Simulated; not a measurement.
# HfNBr in 5 trial structures

HfNBr was placed in 5 structures, taken from a database of computed structures, borrowed from other compounds or built from prototypes, and relaxed with PBEsol and then r2SCAN+rVV10, symmetry kept. Energies are static, from a final single point; gaps are the least over its mesh and special points. Computed values for non-magnetic cells; some structures come from databases, others from prototypes and may be hypothetical.

| start | ends in | volume (Å³/atom) | energy, r2SCAN+rVV10 (meV/atom) | gap, r2SCAN+rVV10 (eV) | shaken (PBEsol) |
| --- | --- | --- | --- | --- | --- |
| LiBC type (No. 194) | P6_3/mmc | 14.86 | 2680 | metal | not tested |
| NaSnP type (No. 186) | P6_3mc | 19.48 | 310 | 3.55 | returns (6 atoms) |
| database cell Pmmn (6 atoms) | Pmmn | 21.01 | 22 | 2.52 | returns (6 atoms) |
| NaBeAs type (No. 194) | P6_3/mmc | 14.86 | 2680 | metal | falls 1993 meV |
| database cell R-3m (6 atoms) | R-3m | 18.33 | 0 | 2.12 | returns (6 atoms) |

Energies count from the lowest cell; the last column tells what a randomly displaced small cell does when relaxed without symmetry, which tests only the distortions that fit it.

Of the symmetric cells the lowest is the one started from database cell R-3m (6 atoms), which ends in R-3m (No. 166), 22 meV an atom below the next (database cell Pmmn (6 atoms)). Other structures, not tried here, could lie lower.

The start from LiBC type (No. 194) relaxes into the same structure as NaBeAs type (No. 194). The cells shaken are PBEsol's, whose volumes can differ from those tabled by ten per cent. The falls are PBEsol's, in meV an atom on the shaken cell's own mesh; a cell that falls isn't a minimum, and its place in the table may change once it distorts.

The cells in order of energy (the first three):
- database cell R-3m (6 atoms): R-3m, 18.33 Å³ an atom. Hf is surrounded by 4 N at 2.12–2.15 Å and 3 Br at 2.87 Å; Br is surrounded by 3 Hf at 2.87 Å; N is surrounded by 4 Hf at 2.12–2.15 Å.
- database cell Pmmn (6 atoms): Pmmn, 21.01 Å³ an atom. Hf has 4 N at 2.12–2.13 Å and 2 Br at 2.73 Å; Br has 2 Hf at 2.73 Å; N has 4 Hf at 2.12–2.13 Å.
- NaSnP type (No. 186): P6_3mc, 19.48 Å³ an atom. Around Hf lie 3 N at 2.07 Å and 3 Br at 2.82 Å; around Br lie 3 Hf at 2.82 Å; around N lie 3 Hf at 2.07 Å.

The lowest symmetric cell:
```
Hf Br N
1.0
     1.80130    1.03998    9.78241
    -1.80130    1.03998    9.78241
     0.00000   -2.07996    9.78241
Hf Br N
2 2 2
Direct
  0.21066 0.21066 0.21066
  0.78934 0.78934 0.78934
  0.38875 0.38875 0.38875
  0.61125 0.61125 0.61125
  0.13735 0.13735 0.13735
  0.86265 0.86265 0.86265
```

Spin-orbit coupling is left out, which matters wherever the heavy atoms make up the band edges.

Wall time of the runs with 6 atoms in the input: r2SCAN+rVV10 single point (5 runs), 25 to 51 s each; PBEsol relaxation (9 runs), 25 s to 7.9 min each; r2SCAN+rVV10 relaxation (5 runs), 49 s to 3.6 min each. They ran on 2 threads of Arm Neoverse V1 or Arm Neoverse V2. Launch command: `dft run input.yaml --threads 2 --pin off --max-ram 2211MiB --backend cpu --events-out ev --progress --plain --runs-dir out`. Each time covers all that its run computed. The hosts were shared, and the program was a development build.
